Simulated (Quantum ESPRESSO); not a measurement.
**BaO under changes of volume**

One of the cells (21.008 Å³/atom); the others are scaled copies at fixed shape and fractional positions:

```xyz
4
Lattice="3.8186 0.0000 0.0000 -1.9093 3.3070 0.0000 0.0000 0.0000 6.6542" Properties=species:S:1:pos:R:3 pbc="T T T"
Ba    1.9093    1.1023    4.9906
Ba    0.0000    2.2047    1.6635
O     0.0000    0.0000    0.0000
O     0.0000    0.0000    3.3271
```

The cell comes from a database or a generator and needn't be the stable form of this composition.

```yaml
Program: Quantum ESPRESSO 7.5
Functional: PBEsol
Potentials_or_basis: GBRV 1.5 PBEsol
Cutoff: 612 eV
Density_cutoff: 4898 eV
k_mesh: 8 × 8 × 4
Occupations: fermi-dirac, width 0.05 eV
Spin: no spin polarisation
```

```csv
volume (Å³/atom),energy over the lowest point (meV/atom),pressure (GPa),gap on the mesh (eV)
19.747,?,?,?
20.168,0.00,0.0,2.42
20.588,1.94,-1.5,2.42
21.008,7.60,-2.9,2.41
21.428,16.59,-4.1,2.40
21.848,28.55,-5.1,2.40
22.268,43.13,-6.1,2.39
```

Task: What does the run at 19.747 Å³/atom give?

Result: Energy over the lowest point 2.25 meV/atom; pressure 1.7 GPa; gap on the mesh 2.42 eV.

Worked out: A Birch-Murnaghan fit of order 3 (a polynomial in V^(-2/3)) to the other rows has its minimum at 20.18 Å³/atom with B0 = V·E''(V) = 77 GPa and B' = 4.6 at fixed shape and positions, which overstates the stiffness. It gives 2.27 meV/atom at 19.747 Å³/atom, against the run's 2.25, and -dE/dV = 1.7 GPa, against 1.7. A straight line through the other rows of the gap, of slope -0.317 eV per unit of ln V, extrapolates to 2.43 eV, against the run's 2.42.

Energies are extrapolated to zero smearing.

Caveats: spin-orbit coupling is left out, which moves the levels of the heavy elements.

A mesh can miss the band edges.

Cost: 7 timed runs behind this (PBEsol single point; inputs of 4 atoms) took 19 to 21 s of wall time each (median 21 s), on 2 MPI ranks of Intel Xeon 6975P-C (Granite Rapids). Launch command: `OMP_NUM_THREADS=1 mpirun -n 2 pw.x -nk 2 -in pw.in > pw.out`. The hosts were shared, so the times are rough.
